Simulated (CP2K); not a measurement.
MnSe under changes of volume

One of the cells (20.443 Å³/atom); the others are scaled copies at fixed shape and fractional positions:

```
CELL_PARAMETERS angstrom
3.86687 0.00000 0.00000
1.93344 3.34881 0.00000
1.93344 1.11627 3.15729
ATOMIC_POSITIONS crystal
Se 0.50000 0.50000 0.50000
Mn 0.00000 0.00000 0.00000
```

The cell is a database's computed one.

| Quantity | Value |
| --- | --- |
| Program | CP2K 2026.2 |
| Functional | PBEsol |
| Potentials or basis | POTENTIAL_UZH Se GTH-PBE-q6; GTH_POTENTIALS Mn GTH-PBE-q15; TZVP-MOLOPT-PBE-GTH, TZVP-MOLOPT-SR-GTH basis |
| Density cutoff | 6803 eV |
| k mesh | 8 × 8 × 8 |
| Occupations | fermi-dirac, width 0.05 eV |
| Spin | collinear spin, ferromagnetic start |
| Starting moments | [0.0, 4.0] μB |

```tsv
volume (Å³/atom)	energy over the lowest point (meV/atom)	pressure (GPa)	moment (μB per cell)
19.216	0.00	-1.1	4.67
19.625	4.74	-2.5	4.69
20.034	12.80	-3.6	4.73
20.443	23.38	-4.5	4.77
20.851	35.98	-5.3	4.81
21.260	?	?	?
21.669	66.35	-6.6	4.89
```

**Question.** What does the run at 21.260 Å³/atom give?

**Answer.** Energy over the lowest point 50.30 meV/atom; pressure -6.0 GPa; moment 4.85 μB per cell.

Worked out: A Birch-Murnaghan fit of order 3 (a polynomial in V^(-2/3)) to the other rows has its minimum at 18.91 Å³/atom, just outside them, with B0 = V·E''(V) = 78 GPa and B' = 7.1. It gives 50.48 meV/atom at 21.260 Å³/atom, against the run's 50.30, and -dE/dV = -6.0 GPa, against -6.0. A parabola through the other rows of the moment, of slope 0.104 μB per Å³/atom there, gives 4.85 μB, against the run's 4.85.

Energies are extrapolated to zero smearing.

Caveats: the potentials were made for another functional, which shifts forces and pressure; the basis of atomic orbitals isn't converged, which shifts pressures, moduli and gaps; a cell with one magnetic atom can't hold antiferromagnetic order, which such compounds often take.

Timing: 7 timed runs behind this (PBEsol single point; inputs of 2 atoms) took 62 to 92 s of wall time each (median 69 s), on one thread of Arm Neoverse V2. Launch command: `OMP_NUM_THREADS=1 cp2k.psmp -i mnse_eos.inp -o mnse_eos.out`. The hosts were shared, so the times are rough.
